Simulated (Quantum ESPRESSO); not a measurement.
Runs of Quantum ESPRESSO 7.5 on AlP. Symmetry: F-43m, No. 216, cubic system. The conventional cell has a = 5.451 Å, b = 5.451 Å, c = 5.451 Å, α = 90.00°, β = 90.00°, γ = 90.00°. P (site symmetry -43m) has 4 Al at 2.36 Å as nearest neighbours. Al (site symmetry -43m) has 4 P at 2.36 Å as nearest neighbours. 

| cell | k mesh | k mesh of the self-consistent run | gap on the mesh (eV) |
| --- | --- | --- | --- |
| volume scaled by 0.88 | 6 × 6 × 6 | 8 × 8 × 8 | 1.14 |
| volume scaled by 1.08 | 6 × 6 × 6 | 8 × 8 × 8 | 1.57 |
| as given | 12 × 12 × 12 | 12 × 12 × 12 | (b) |
| volume scaled by 1.04 | 6 × 6 × 6 | 8 × 8 × 8 | (a) |
| volume scaled by 0.92 | 6 × 6 × 6 | 8 × 8 × 8 | 1.25 |

Alike in all rows: task single point; level PBEsol; potentials or basis PseudoDojo 0.4.1 SR PBEsol standard; no spin polarisation; cutoff (eV) 599; smearing fixed.

Problem. Estimate the missing entries.

Solution. (a) 1.50; (b) 1.43.

A k mesh can miss the band edges.

Timing: 5 timed runs behind this (PBEsol single point; inputs of 2 atoms) needed 18 to 25 s of wall time each (median 19 s), on one thread of Arm Neoverse V2 or Intel Xeon Platinum 8488C (Sapphire Rapids). The hosts were shared with other jobs.
